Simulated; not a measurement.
The following input was run with an electronic-structure code.

```yaml
crystal:
  lattice:
    - [4.654, 0.0, 0.0]
    - [0.0, 4.654, 0.0]
    - [0.0, 0.0, 7.962]
  atoms:
    - { symbol: Ba, position: [0.5483455092, 0.0, 0.1704] }
    - { symbol: Ba, position: [0.0, 0.5, 0.8296] }
    - { symbol: I, position: [0.5, 0.0, 0.6522] }
    - { symbol: I, position: [0.0, 0.5, 0.3478] }
    - { symbol: F, position: [0.0, 0.0, 0.0] }
    - { symbol: F, position: [0.5, 0.5, 0.0] }
basis:
  ecutwfc: 420
kpoints:
  mp_grid: { grid: [6, 6, 4] }
hamiltonian:
  xc: pbe
scf:
  occupations: { method: gaussian, width: 0.02 }
output:
  forces: true
  stress: true
  eigenvalues: true
```

It can be run as
```bash
dft run input.yaml --threads 1 --pin off --backend cpu --events-out ev --progress --plain --runs-dir out  # memory cap (--max-ram) not shown
```

Method: DFT PBE, scalar-relativistic, plane waves, PAW.

From the run's log, abridged:

```
Pseudopotentials: kind: paw
Pseudopotential: Ba, paw, valence charge 10, recommended cutoff 420 eV (normal)
Pseudopotential: I, paw, valence charge 17, recommended cutoff 420 eV (normal)
Pseudopotential: F, paw, valence charge 7, recommended cutoff 420 eV (normal)
Functional definition: PBE
Crystal: 6 atoms, lattice volume = 172.455 Å³
Basis set: ecut = 420 eV, 3355 PW (Γ), exchange–correlation on 64×64×108 points (8 copies of the dense FFT grid, shifted against one another)
Bands: 41, of which v1, the nominal top of the filled ones, is band 34 counted from 1 (33 counted from 0)
Symmetry: 2 space group operations
Space group: Pm (ITA 6), of the structure as read, at distance tolerance 5.6e-5 Å
k-points: 56 of 144 (time reversal used)
Initial density: superposition of atomic densities (neutral atoms: chi_scale 0, normalization atom), corrected by the library's trained network
Initial wavefunctions: pseudopotential atomic-orbital guess
Functional: x = pbe(κ = 0.804, μ = 0.21951497), c = pbe(β = 0.06672455)
SCF iter   1: F=—  HF=-28553.344690 eV  |F-HF|=—  |Δ(HF+E_count)|=         —  Δρ=9.15e-4  dr2=1.08e-3  ethr=1.77e-3  ⟨swp⟩=11.0  Hψ=12415  notcnv=0
SCF iter   2: F=—  HF=-28553.347149 eV  |F-HF|=—  |Δ(HF+E_count)|=   2.46e-3  Δρ=9.20e-4  dr2=1.27e-3  ethr=1.58e-6  ⟨swp⟩=3.2  Hψ=6649  notcnv=0  defer=101
SCF iter   3: F=—  HF=-28553.347263 eV  |F-HF|=—  |Δ(HF+E_count)|=   1.15e-4  Δρ=4.30e-4  dr2=3.63e-4  ethr=1.58e-6  ⟨swp⟩=2.0  Hψ=2531  notcnv=0  defer=101
SCF iter   4: F=—  HF=-28553.347680 eV  |F-HF|=—  |Δ(HF+E_count)|=   4.17e-4  Δρ=1.61e-4  dr2=3.68e-5  ethr=5.34e-7  ⟨swp⟩=3.0  Hψ=4843  notcnv=0  defer=45
automatic band count: iteration 4 solves 40 bands in place of 41: the levels show a gap, and the empty bands left out lie too high to hold charge; the band table lists the bands solved (type scf.n_extra_bands for more)
SCF iter   5: F=—  HF=-28553.347852 eV  |F-HF|=—  |Δ(HF+E_count)|=   1.72e-4  Δρ=7.79e-5  dr2=9.22e-6  ethr=5.41e-8  ⟨swp⟩=2.0  Hψ=3425  notcnv=0  defer=45
SCF iter   6: F=—  HF=-28553.347853 eV  |F-HF|=—  |Δ(HF+E_count)|=   9.86e-7  Δρ=2.03e-5  dr2=9.15e-7  ethr=1.36e-8  ⟨swp⟩=2.0  Hψ=2887  notcnv=0  defer=45
SCF iter   7: F=—  HF=-28553.347853 eV  |F-HF|=—  |Δ(HF+E_count)|=   3.81e-8  Δρ=7.40e-6  dr2=1.37e-7  ethr=1.34e-9  ⟨swp⟩=2.7  Hψ=4037  notcnv=0  defer=45
SCF iter   8: F=-28553.347853 eV  HF=-28553.347853 eV  |F-HF|=2.86e-8  |Δ(HF+E_count)|=   2.62e-8  Δρ=3.46e-6  dr2=3.31e-8  ethr=1.47e-10  ⟨swp⟩=9.0  Hψ=9824  notcnv=0
SCF 1 converged in 8 iterations: F = -28553.347853 eV  dr2 = 3.31e-8
SCF converged after 8 iterations
Free energy (F): -28553.347853 eV
Harris-Foulkes:  -28553.347853 eV  (|F-HF|=2.86e-8)
Internal energy: -28553.347853 eV  (E = F + TS)
E sigma→0 (E₀):  -28553.347853 eV
Fermi energy:    8.294747 eV
--- Per-component energies (eV) ---
  E_band       = -850.924940
  E_kinetic    = 1130.684639
  E_local      = -5653.361795  (includes V_loc(G=0)·N_el)
  E_nonlocal   = 79.988074
  E_hartree    = 2684.212758
  E_xc         = -755.466178
  E_vxc        = -737.636257  (∫ρ·V_xc dr)
  E_paw        = -20486.308754  (= ΣΔE_a)
  E_vpaw       = -1039.019449  (= ΣTr[D̂ρ^β])
  E_aug_tail   = 0.004111  (compensation charges beyond the density's cutoff)
  E_ewald      = -5553.100708
  E_smearing   =  0.000000  (= −TS)
--- Forces (eV/Å), atoms counted from 1 ---
  atom   1  Ba    -0.84460632     0.00000000     0.12631910
  atom   2  Ba     0.11732214     0.00000000    -0.04903173
  atom   3  I      0.00288047     0.00000000    -0.06210324
  atom   4  I      0.30450108     0.00000000     0.12573560
  atom   5  F      0.30314567     0.00000000    -0.13503173
  atom   6  F      0.11675445     0.00000000    -0.00588876
--- Stress (GPa, compression-positive) ---
        1.724354       0.000000      -0.434517
        0.000000       1.535051       0.000000
       -0.434517       0.000000       1.681405
  P = ⅓ Tr σ = 1.6469 GPa (16.469 kbar)
--- Band table (eV; the first three rows and the last of 56) ---
  k-point 0: bands = ["-36.7845", "-36.7813", "-36.7805", "-36.7781", "-36.7781", "-36.7774", "-36.7770", "-36.7743", "-36.7738", "-36.7732", "-19.6514", "-19.4857", "-15.5377", "-15.3966", "-5.2069", "-4.9313", "-4.9205", "-4.8793", "-4.6326", "-4.6320", "-4.2327", "-4.0961", "2.5822", "2.7300", "2.7615", "2.8068", "3.1342", "3.1496", "4.7575", "5.3818", "5.3918", "6.1272", "6.2908", "6.3038", "10.2857", "10.8854", "11.0759", "11.6146", "11.6678", "12.6202"]
  k-point 1: bands = ["-36.7845", "-36.7813", "-36.7805", "-36.7781", "-36.7781", "-36.7774", "-36.7770", "-36.7743", "-36.7738", "-36.7732", "-19.6511", "-19.4860", "-15.5377", "-15.3965", "-5.2673", "-4.9187", "-4.9179", "-4.8340", "-4.6340", "-4.6317", "-4.2294", "-4.0841", "2.5457", "2.7206", "2.7638", "2.8119", "3.1267", "3.1434", "4.8303", "5.4093", "5.4205", "5.8900", "6.2703", "6.2827", "10.4304", "11.3210", "11.3755", "11.5675", "11.7030", "12.5425"]
  k-point 2: bands = ["-36.7845", "-36.7813", "-36.7805", "-36.7781", "-36.7781", "-36.7774", "-36.7770", "-36.7743", "-36.7738", "-36.7732", "-19.6508", "-19.4863", "-15.5377", "-15.3965", "-5.3130", "-4.9169", "-4.9138", "-4.7970", "-4.6361", "-4.6305", "-4.2176", "-4.0778", "2.5070", "2.7142", "2.7659", "2.8158", "3.1189", "3.1367", "4.9486", "5.4382", "5.4506", "5.6233", "6.2484", "6.2601", "10.7652", "10.9042", "11.7441", "12.1783", "12.2340", "12.4612"]
  k-point 55: bands = ["-36.7845", "-36.7812", "-36.7806", "-36.7782", "-36.7780", "-36.7772", "-36.7769", "-36.7743", "-36.7738", "-36.7731", "-19.5314", "-19.4771", "-15.6599", "-15.5192", "-5.0566", "-4.9371", "-4.8531", "-4.8159", "-4.6523", "-4.6193", "-4.3126", "-4.2492", "2.5818", "2.6132", "3.0320", "3.0441", "3.1872", "3.2869", "4.4433", "4.4482", "5.3986", "5.4267", "5.7276", "5.7313", "12.1981", "12.2082", "12.5336", "12.5540", "12.9828", "13.0249"]
```

The run converged.

The PBE single point behind this (6 atoms in its input) took 35 s of wall time on one thread (processor not recorded). The program was a development build.
